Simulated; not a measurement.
HfTe₃ (P2_1/m): electronic heat capacity and spin susceptibility from the density of states

All numbers below come from DFT PBEsol, scalar-relativistic, plane waves, PAW.

Cutoff 420 eV; k points 6×10×4 on the computed 8-atom cell (Γ-centred); Gaussian smearing, width 0.10 eV; no spin polarisation.

Relaxed cell: P2_1/m, a = 5.857 Å, b = 3.827 Å, c = 10.064 Å, α = 90.00°, β = 97.51°, γ = 90.00°, 8 atoms in the primitive cell. Whether it is the stable form of this composition wasn't checked.

The density of states at the Fermi level is 2.381 states/eV in the cell of 8 atoms (2 formula units; both spins, tetrahedra on a 9×15×6 mesh). Averaged over bins of 0.1 eV the density runs from 2.4 to 3.3 states/eV within 0.2 eV of the Fermi level, so the figure hangs on the exact place of that level.

Problem. What Sommerfeld coefficient and Pauli susceptibility does this give?

Solution. Per formula unit N(E_F) = 1.191 states/eV. γ = (π²/3) k_B² N(E_F) N_A = 2.357 mJ/(mol K²) per state/eV, so γ = 2.8 mJ/(mol K²), a mole of formula units. χ_P = μ_B² N(E_F) N_A = 3.23×10⁻⁵ emu/mol per state/eV gives 3.8×10⁻⁵ emu/mol. This is the bare band result: a measured γ of the same phase is as a rule larger by a factor 1 + λ from phonons and spin fluctuations, the spin part of χ is larger by the Stoner factor, and a measured χ also holds orbital and core terms. N(E_F) at one energy is sensitive to the mesh where the density of states has sharp peaks.

Spin-orbit coupling is left out, which matters for the bands of heavy elements. The cell holds layers, and where no dispersion correction was added their binding is poorly described.

Cost: 1 run of about 9.2 core-minutes, on Arm Neoverse V1 (shared hosts).